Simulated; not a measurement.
# YSb (Fm-3m): a series of runs

One crystal, YSb, is run at these levels: BLYP+D4, PBE; tasks: relaxation of cell and atoms, single point.

Everything below comes from runs of the program. Logs are shortened: lines on timing, memory, paths and dates and some standing lists are left out, and cuts for length are marked.

### Step 1. The crystal as given

The structure is cubic, space group Fm-3m (No. 225). The conventional cell has a = 6.190 Å, b = 6.190 Å, c = 6.190 Å, α = 90.00°, β = 90.00°, γ = 90.00°. Around Sb (site symmetry m-3m) lie 6 Y at 3.10 Å. Y (site symmetry m-3m) has 6 Sb at 3.10 Å as nearest neighbours.

### Step 2. Relaxation of cell and atoms, BLYP+D4

The input, input.yaml:

```yaml
crystal:
  lattice:
    - [0.0, 3.095, 3.095]
    - [3.095, 0.0, 3.095]
    - [3.095, 3.095, 0.0]
  atoms:
    - { symbol: Sb, position: [0.0, 0.0, 0.0] }
    - { symbol: "Y", position: [0.5, 0.5, 0.5] }
hamiltonian:
  xc: blyp
  pseudopotentials: { kind: paw }
  dispersion: d4
kpoints:
  mp_grid: { grid: [8, 8, 8] }
scf:
  occupations: { method: fermi_dirac, width: 0.05 }
output:
  forces: true
  stress: true
relax:
  f_tol: 0.01
  max_steps: 40
  cell: { stress_tol: 0.05 }
```

Potentials or basis: built-in PAW.

On the command line:

```console
$ dft run input.yaml --threads 2 --pin off --max-ram 5632MiB --backend cpu --events-out ev --progress --plain --runs-dir out
```

Standard output:

```text
Warning: RAYON_NUM_THREADS=2 ignored (pool sized by the plan → 2); use --threads N
Engine: dft, x86_64-unknown-linux-gnu
Pseudopotentials: kind: paw
Pseudopotential: Sb, paw, valence charge 15, recommended cutoff 420 eV (normal), Sb.paw
Pseudopotential: Y, paw, valence charge 11, recommended cutoff 420 eV (normal), Y.paw
Functional definition: BLYP
  parameter beta = 0.0042
  parameter a = 0.04918
  parameter b = 0.132
  parameter c = 0.2533
  parameter d = 0.349
  exchange = b88_x(beta = beta)
  correlation = lyp_c(a = a, b = b, c = c, d = d)
Crystal: 2 atoms, lattice volume = 59.294 Å³
Basis set: ecut = 420 eV, 1139 PW (Γ), exchange–correlation on 60×60×60 points (8 copies of the dense FFT grid, shifted against one another)
Bands: 17, of which v1, the nominal top of the filled ones, is band 13 counted from 1 (12 counted from 0)
Symmetry: 48 space group operations
Space group: Fm-3m (ITA 225), of the structure as read, at distance tolerance 3.9e-5 Å
k-points: 29 of 512
Non-local potential: Sb, projectors of the file, l = 0: 2, l = 1: 2, l = 2: 2, l = 3: 2
Non-local potential: Y, projectors of the file, l = 0: 3, l = 1: 2, l = 2: 2, l = 3: 1
PAW form: soft (Blöchl's): semilocal exchange-correlation on the pseudo side does not see the compensation charge
PAW frozen core: Sb, regenerated for the run's functional, and the local potential with it (the file was generated under x = pbe(κ = 0.804, μ = 0.2195149727645171), c = pbe(β = 0.06672455060314922))
PAW frozen core: Y, regenerated for the run's functional, and the local potential with it (the file was generated under x = pbe(κ = 0.804, μ = 0.2195149727645171), c = pbe(β = 0.06672455060314922))
PAW one-centre angular grid: Sb, 590 points (default); XC on 64 Gauss nodes
PAW one-centre angular grid: Y, 590 points (default); XC on 64 Gauss nodes
Initial density: superposition of atomic densities (neutral atoms: chi_scale 0, normalization atom), corrected by the library's trained network
Initial wavefunctions: pseudopotential atomic-orbital guess
Functional: x = b88, c = lyp
SCF iter   1: F=—  HF=-10366.296065 eV  |F-HF|=—  |Δ(HF+E_count)|=         —  Δρ=6.46e-3  dr2=4.13e-2  ethr=1.77e-3  ⟨swp⟩=6.0  Hψ=2507  notcnv=0
preconditioner: auto → none  [insulator: Δε(μ)=0.414 eV  Ē_g=6.434 eV  σ=0.050 eV  W_gap=0.66  n_scr=14 (ndim 8)  ℏωp=13.6 eV  f_vac=0.000  D(μ)=0.33/eV (n_scr^D=0)  ε∞_Penn≈5.5]
SCF iter   2: F=—  HF=-10366.284780 eV  |F-HF|=—  |Δ(HF+E_count)|=   1.13e-2  Δρ=2.87e-3  dr2=5.09e-3  ethr=1.59e-4  ⟨swp⟩=2.6  Hψ=962  notcnv=0
SCF iter   3: F=—  HF=-10366.283269 eV  |F-HF|=—  |Δ(HF+E_count)|=   1.51e-3  Δρ=1.04e-3  dr2=7.90e-4  ethr=1.96e-5  ⟨swp⟩=2.0  Hψ=933  notcnv=0
SCF iter   4: F=—  HF=-10366.283169 eV  |F-HF|=—  |Δ(HF+E_count)|=   1.00e-4  Δρ=2.25e-4  dr2=3.23e-5  ethr=3.04e-6  ⟨swp⟩=2.0  Hψ=595  notcnv=0
SCF iter   5: F=—  HF=-10366.283181 eV  |F-HF|=—  |Δ(HF+E_count)|=   1.17e-5  Δρ=5.73e-5  dr2=1.15e-6  ethr=1.24e-7  ⟨swp⟩=2.0  Hψ=608  notcnv=0
SCF iter   6: F=-10366.283182 eV  HF=-10366.283182 eV  |F-HF|=4.45e-8  |Δ(HF+E_count)|=   1.79e-6  Δρ=9.69e-6  dr2=3.68e-8  ethr=3.85e-10  ⟨swp⟩=5.0  Hψ=1667  notcnv=0
SCF 1 converged in 6 iterations: F = -10366.283182 eV  dr2 = 3.68e-8
relax step   1: F+E_penalty+E_count = -10366.28318238 eV  Δ(F+E_penalty+E_count) = +0.000e0 eV  max|allowed force component| = 7.494e-29 eV/Å  Δτ_max = 0.0000 Å  P = -0.564 GPa  Ω = 59.294 Å³  (6 SCF iters, dr2 threshold 1.00e-7 eV, accepted)
Crystal: 2 atoms, lattice volume = 58.342 Å³
Initial density: handed on by an earlier stage of this run
Initial wavefunctions: those handed on with the density
iter 1 solved again at ethr=1.51e-6 eV; its pass at ethr=3.10e-3 eV (dr2=3.94e-4 eV) is discarded
SCF iter   1: F=—  HF=-10366.283860 eV  |F-HF|=—  |Δ(HF+E_count)|=         —  Δρ=6.82e-4  dr2=6.43e-4  ethr=1.51e-6  ⟨swp⟩=2.2  Hψ=3267  notcnv=0
eigensolver tolerance schedule calibrated: the retry pair's looser diagonalisation under-reported the residual by θ = 0.39 (0.12/decade); ethr = c·dr2/N_el runs at the constant in force after the calibration composes with the one it found (an armed cap, an earlier calibration), c = 7.3e-2
preconditioner: auto → none  [insulator: Δε(μ)=0.298 eV  Ē_g=6.413 eV  σ=0.050 eV  W_gap=0.56  n_scr=14 (ndim 8)  ℏωp=13.8 eV  f_vac=0.000  D(μ)=0.29/eV (n_scr^D=0)  ε∞_Penn≈5.6]
SCF iter   2: F=—  HF=-10366.283680 eV  |F-HF|=—  |Δ(HF+E_count)|=   1.80e-4  Δρ=3.11e-4  dr2=9.38e-5  ethr=1.51e-6  ⟨swp⟩=2.1  Hψ=846  notcnv=0
SCF iter   3: F=—  HF=-10366.283660 eV  |F-HF|=—  |Δ(HF+E_count)|=   2.02e-5  Δρ=1.25e-4  dr2=7.35e-6  ethr=2.64e-7  ⟨swp⟩=3.0  Hψ=883  notcnv=0
SCF iter   4: F=-10366.283662 eV  HF=-10366.283662 eV  |F-HF|=3.88e-8  |Δ(HF+E_count)|=   1.87e-6  Δρ=1.25e-5  dr2=4.04e-8  ethr=5.63e-10  ⟨swp⟩=3.4  Hψ=1987  notcnv=0
SCF 2 converged in 4 iterations: F = -10366.283662 eV  dr2 = 4.04e-8
relax step   2: F+E_penalty+E_count = -10366.28366194 eV  Δ(F+E_penalty+E_count) = -4.796e-4 eV  max|allowed force component| = 8.973e-30 eV/Å  Δτ_max = 0.0000 Å  P = +0.454 GPa  Ω = 58.342 Å³  energy of the carried Pulay correction = +1.093e-4 eV  (4 SCF iters, dr2 threshold 2.00e-7 eV, accepted)
Crystal: 2 atoms, lattice volume = 58.763 Å³
iter 1 solved again at ethr=3.09e-7 eV; its pass at ethr=3.10e-3 eV (dr2=8.02e-5 eV) is discarded
SCF iter   1: F=—  HF=-10366.284239 eV  |F-HF|=—  |Δ(HF+E_count)|=         —  Δρ=3.03e-4  dr2=1.30e-4  ethr=3.09e-7  ⟨swp⟩=2.1  Hψ=3083  notcnv=0
preconditioner: auto → none  [insulator: Δε(μ)=0.326 eV  Ē_g=6.405 eV  σ=0.050 eV  W_gap=0.58  n_scr=14 (ndim 8)  ℏωp=13.7 eV  f_vac=0.000  D(μ)=0.30/eV (n_scr^D=0)  ε∞_Penn≈5.6]
SCF iter   2: F=—  HF=-10366.284202 eV  |F-HF|=—  |Δ(HF+E_count)|=   3.68e-5  Δρ=1.38e-4  dr2=1.91e-5  ethr=3.09e-7  ⟨swp⟩=2.2  Hψ=855  notcnv=0
SCF iter   3: F=—  HF=-10366.284197 eV  |F-HF|=—  |Δ(HF+E_count)|=   5.19e-6  Δρ=5.34e-5  dr2=1.37e-6  ethr=7.34e-8  ⟨swp⟩=2.6  Hψ=772  notcnv=0
SCF iter   4: F=-10366.284197 eV  HF=-10366.284197 eV  |F-HF|=6.27e-9  |Δ(HF+E_count)|=   1.96e-7  Δρ=5.57e-6  dr2=7.87e-9  ethr=7.69e-10  ⟨swp⟩=4.9  Hψ=1576  notcnv=0
SCF 3 converged in 4 iterations: F = -10366.284197 eV  dr2 = 7.87e-9
relax step   3: F+E_penalty+E_count = -10366.28419679 eV  Δ(F+E_penalty+E_count) = -5.348e-4 eV  max|allowed force component| = 9.598e-30 eV/Å  Δτ_max = 0.0000 Å  P = -0.007 GPa  Ω = 58.763 Å³  energy of the carried Pulay correction = +6.078e-5 eV  (4 SCF iters, dr2 threshold 2.00e-7 eV, accepted)
Initial wavefunctions: pseudopotential atomic-orbital guess (no wavefunctions were taken with the density)
iter 1 solved again at ethr=3.66e-7 eV; its pass at ethr=3.10e-3 eV (dr2=9.52e-5 eV) is discarded
SCF iter   1: F=—  HF=-10366.284144 eV  |F-HF|=—  |Δ(HF+E_count)|=         —  Δρ=6.99e-6  dr2=7.47e-9  ethr=3.66e-7  ⟨swp⟩=3.0  Hψ=3774  notcnv=0
eigensolver tolerance schedule: the retry pair's looser diagonalisation over-reported the residual by 12738.21 of it (diagonalisation noise at an unbounded share of the residual, at the tolerance the schedule requests for it); recorded, not acted on — ethr = c·dr2/N_el stays at c = 1.0e-1
preconditioner: auto → none  [insulator: Δε(μ)=0.321 eV  Ē_g=6.398 eV  σ=0.050 eV  W_gap=0.57  n_scr=14 (ndim 8)  ℏωp=13.7 eV  f_vac=0.000  D(μ)=0.30/eV (n_scr^D=0)  ε∞_Penn≈5.6]
SCF iter   2: F=—  HF=-10366.284144 eV  |F-HF|=—  |Δ(HF+E_count)|=   7.21e-7  Δρ=3.81e-6  dr2=2.93e-9  ethr=2.87e-11  ⟨swp⟩=3.3  Hψ=1126  notcnv=0
SCF iter   3: F=—  HF=-10366.284144 eV  |F-HF|=—  |Δ(HF+E_count)|=   4.11e-9  Δρ=1.13e-6  dr2=2.98e-10  ethr=1.13e-11  ⟨swp⟩=2.1  Hψ=618  notcnv=0
SCF iter   4: F=—  HF=-10366.284144 eV  |F-HF|=—  |Δ(HF+E_count)|=  4.17e-10  Δρ=3.87e-7  dr2=6.81e-11  ethr=1.15e-12  ⟨swp⟩=2.0  Hψ=697  notcnv=0
SCF iter   5: F=-10366.284144 eV  HF=-10366.284144 eV  |F-HF|=5.46e-12  |Δ(HF+E_count)|=  1.64e-11  Δρ=2.02e-7  dr2=1.35e-11  ethr=1.00e-12  ⟨swp⟩=5.9  Hψ=2044  notcnv=0
SCF 4 converged in 5 iterations: F = -10366.284144 eV  dr2 = 1.35e-11
relax step   4: F+E_penalty+E_count = -10366.28414361 eV  Δ(F+E_penalty+E_count) = +5.317e-5 eV  max|allowed force component| = 9.959e-30 eV/Å  Δτ_max = 0.0000 Å  P = -0.006 GPa  Ω = 58.763 Å³  stress off target by 6.34e-3 GPa  SCF on the basis re-selected at this cell (its energy is not comparable with the rows above)  (5 SCF iters)
basis re-selected at this cell: Δ(F+E_penalty+E_count) = +5.317e-5 eV, ΔP = +0.000 GPa vs the last step (what re-selecting the basis moved, of the pressure what is left beyond the Pulay correction that the steps carried, after the strain that the cell walked since its last selection, with what the two solves' SCF thresholds leave and, on support functions, any second-order correction that the steps lacked; it is no measure of the basis error at this ecutwfc). This SCF's stress stands 6.34e-3 GPa from its target on what of the cell is left free (relax.cell.stress_tol is 5.00e-2 GPa) and its largest allowed force component is 9.96e-30 eV/Å (relax.f_tol is 1.00e-2 eV/Å): within both
SCF converged after 5 iterations
Free energy (F): -10366.284144 eV
Harris-Foulkes:  -10366.284144 eV  (|F-HF|=5.46e-12)
Internal energy: -10366.281755 eV  (E = F + TS)
E sigma→0 (E₀):  -10366.282949 eV
Entropy (-TS):   -0.002389 eV (-1.194 meV/atom)
Fermi energy:    10.587496 eV
--- Per-component energies (eV) ---
  E_band       = -256.590669
  E_kinetic    = 516.068562
  E_local      = -2208.808047  (includes V_loc(G=0)·N_el)
  E_nonlocal   = 410.246512
  E_hartree    = 932.810333
  E_xc         = -309.236766
  E_vxc        = -291.563005  (∫ρ·V_xc dr)
  E_paw        = -7435.675578  (= ΣΔE_a)
  E_vpaw       = -548.155398  (= ΣTr[D̂ρ^β])
  E_aug_tail   = 0.000001  (compensation charges beyond the density's cutoff)
  E_ewald      = -2270.238564
  E_disp       = -1.454468  (pairwise vdW)
  E_core_change = 0.006261  (= ΣΔE_core)
  E_smearing   = -0.002389  (= −TS)
  E_closure    = 0.000000  (closes the sum)
  Σ components = -10366.284144   (vs F -10366.284144, Δ=0.00e0)
--- Forces (eV/Å), atoms counted from 1 ---
  atom   1  Sb    -0.00000000    -0.00000000    -0.00000000
  atom   2  Y      0.00000000    -0.00000000    -0.00000000
  max |Σ_I F_I| component: 2.01e-29 eV/Å
--- Stress (GPa, compression-positive) ---
       -0.006344      -0.000000      -0.000000
       -0.000000      -0.006344      -0.000000
       -0.000000      -0.000000      -0.006344
  P = ⅓ Tr σ = -0.0063 GPa (-0.063 kbar)
--- Relaxed structure (3 steps of the walk, 3 accepted, 1 SCFs on fresh bases) ---
  F+E_penalty+E_count = -10366.28414361 eV   max|allowed force component| = 9.959e-30 eV/Å   (the final SCF, on the basis selected at the relaxed cell)
  cell:  # Å, volume = 58.7628 Å³
    - [-1.2483661480594195e-33, 3.0857261016580733, 3.0857261016580733]
    - [3.0857261016580733, -1.1719355675659856e-33, 3.0857261016580733]
    - [3.0857261016580733, 3.0857261016580733, -6.878752244409046e-34]
  atoms:
    - { symbol: Sb, position: [1.0630469536878173e-34, -1.1667588516084939e-34, -7.519112599257555e-35] }
    - { symbol: Y, position: [0.5, 0.5, 0.5] }
```

It took 3.1 s on 2 threads of Intel Xeon Platinum 8488C (Sapphire Rapids), shared host; peak memory 0.42 GiB.

Results:

| Item | Value |
| --- | --- |
| Free energy | -10366.2841 eV |
| Relaxed volume | 29.38 Å³/atom |
| Relaxed cell | a = 4.364 Å, b = 4.364 Å, c = 4.364 Å, α = 60.00°, β = 60.00°, γ = 60.00° |
| Space group after relaxing (to 0.05 Å) | Fm-3m (No. 225) |
| Energy gained by relaxing | 0.5 meV/atom |
| Ionic steps | 4 |
| Pressure after relaxing | 0.0 GPa |

The path:
```
step  energy change (eV)  largest force (eV/Å)  volume (Å³)
   1              0.0000                0.0000        59.29
   2             -0.0005                0.0000        58.34
   3             -0.0010                0.0000        58.76
   4             -0.0010                0.0000        58.76
```

Final structure:
```xyz
2
Lattice="0.0000 3.0857 3.0857 3.0857 0.0000 3.0857 3.0857 3.0857 0.0000" Properties=species:S:1:pos:R:3 pbc="T T T"
Sb    0.0000    0.0000    0.0000
Y     3.0857    3.0857    3.0857
```

Caveat: the plane-wave basis is chosen anew once the cell has moved, so the energies of steps on either side of that aren't comparable; the PAW data sets come from PBE, with cores solved anew for the run's functional, which leaves a small shift of forces and pressure. The run has no spin-orbit coupling, so splittings on Sb are missing.

### Step 3. Single point, PBE

The input, input.yaml:

```yaml
crystal:
  lattice:
    - [0.0, 3.095, 3.095]
    - [3.095, 0.0, 3.095]
    - [3.095, 3.095, 0.0]
  atoms:
    - { symbol: Sb, position: [0.0, 0.0, 0.0] }
    - { symbol: "Y", position: [0.5, 0.5, 0.5] }
hamiltonian:
  xc: pbe
  pseudopotentials: { kind: paw }
kpoints:
  mp_grid: { grid: [8, 8, 8] }
scf:
  occupations: { method: gaussian, width: 0.029 }
output:
  forces: true
  stress: true
  eigenvalues: true
```

Potentials or basis: built-in PAW.

On the command line:

```console
$ dft run input.yaml --threads 2 --pin off --max-ram 5632MiB --backend cpu --events-out ev --progress --plain --runs-dir out
```

Wall time 0.87 s (2 threads of Intel Xeon Platinum 8488C (Sapphire Rapids), shared host); peak memory 0.4 GiB.

The run converged. Its results:

| Item | Value |
| --- | --- |
| Free energy | -10335.5188 eV |
| Pressure | 0.4 GPa |
| Band gap on the k mesh | none (metal or under the smearing width) |

Levels at points of the mesh, in eV from the Fermi level:
| k point | band 11 | band 12 | band 13 | band 14 | band 15 | band 16 |
| --- | --- | --- | --- | --- | --- | --- |
| (0.00, 0.00, 0.00) | 0.76 | 0.76 | 0.76 | 1.13 | 1.13 | 1.13 |
| (0.00, 0.00, -0.50) | -4.15 | -1.75 | -1.75 | 2.92 | 2.92 | 3.18 |
| (0.00, -0.50, -0.50) | -2.86 | -0.71 | -0.71 | -0.40 | 2.53 | 2.94 |

The run has no spin-orbit coupling, so splittings on Sb are missing.
